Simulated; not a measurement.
# Relativity in TlBr

```
Tl Br
1.0
     0.00000    3.34204    3.34204
     3.34204    0.00000    3.34204
     3.34204    3.34204    0.00000
Tl Br
1 1
Direct
  0.00000 0.00000 0.00000
  0.50000 0.50000 0.50000
```

Atoms are numbered in the order listed.

Conventional cell: a = 6.684 Å, b = 6.684 Å, c = 6.684 Å, α = 90.00°, β = 90.00°, γ = 90.00°. Tl (atom 1) has 6 Br at 3.34 Å as nearest neighbours. Br (atom 2) has 6 Tl at 3.34 Å as nearest neighbours.

The cell is the one relaxed in the Materials Project (mp-568560), not relaxed further here; entries there can be hypothetical.

One fixed cell is solved with r²SCAN by all-electron LAPW under different relativistic treatments. Pressure is positive in compression.

No spin–orbit coupling, which matters for the heavy atoms here.

Numerical set-up: a Γ-centred 6×6×6 k mesh, Fermi–Dirac smearing of 0.02 eV, basis error target 1 meV/atom, no spin polarisation.

| setting | P (GPa) | gap on the k mesh (eV) |
| --- | --- | --- |
| scalar-relativistic | 0.00 | 2.51 |
| non-relativistic | ? | ? |
| scalar-relativistic, point nuclei | 0.00 | 2.52 |

Fill in "P (GPa)" for the row "non-relativistic".

1.54.

Fill in "gap on the k mesh (eV)" for the row "non-relativistic".

0.67.

Timing: 3 timed runs behind this (inputs of 2 atoms) took 8.3 to 20 s of wall time each, on one thread (processor not recorded). The program was a development build.
